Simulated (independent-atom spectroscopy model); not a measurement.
Calculated for a thin film: kinematic factor at the mean atomic weight, Rutherford cross section in the laboratory frame with L'Ecuyer screening, area = atoms × cross section. Energy loss, isotope splitting and nuclear resonances are left out, resolution is ideal, and atoms about as light as the ion give no peak. Conditions: 2.3 MeV ⁴He ions, scattering angle 170°.

Problem. Every element of the compound shows at least one peak. Which elements are present, and in what ratio?

| energy (keV) | relative intensity |
| --- | --- |
| 169 | 1.1 |
| 1860 | 100.0 |

In this model the signal per atom, relative to the largest, is 0.00376 for the peak at 169, 1.00 for the peak at 1860.

Solution. Li₃As. Assignments: 169 Li, 1860 As. Intensity over signal per atom gives Li 1.1/0.00376 ≈ 300, As 100.0/1.00 ≈ 100, in the ratio 3 : 1.
